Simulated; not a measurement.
The system is CuO (Tenorite).

```
Cu O
1.0
     2.34465   -1.71340    0.00000
     2.34465    1.71340    0.00000
    -0.86055    0.00000    5.05944
Cu O
2 2
Direct
  0.49680 0.00320 0.50000
  0.00320 0.49680 0.00000
  0.40560 0.57140 0.75370
  0.57140 0.40560 0.25370
```

Base run:

```yaml
Program: an electronic-structure code
Functional: PBEsol
Potentials_or_basis: built-in PAW
Cutoff: 420 eV
Density_cutoff: 1680 eV
k_mesh: 10 × 10 × 5
Occupations: fermi-dirac, width 0.05 eV
Spin: no spin polarisation
Hubbard_terms: Cu d U = 4 eV
```

Its results: band gap on the k mesh none (metal or under the smearing width); pressure -0.8 GPa; largest force 0.777 eV/Å.

**Question.** The run is repeated on the same cell with these changes: hubbard terms from Cu d U = 4 eV to Cu d U = 1 eV. What comes out?

**Answer.** Band gap on the k mesh none (metal or under the smearing width); pressure -2.3 GPa; largest force 0.757 eV/Å.

Caveats: the run has no spin polarisation; U without spin polarisation on a metal has little footing; the PAW data sets come from PBE, with cores solved anew for the run's functional, which leaves a small shift of forces and pressure.

Not every run made on this cell is shown here.

Of two timed runs behind this (PBEsol+U band structure; inputs of 4 atoms), the shorter took 18 s of wall time and the longer 20 s, on 2 threads of Intel Xeon Platinum 8259CL (Skylake/Cascade Lake). The hosts were shared, so the times are rough. The program was a development build.
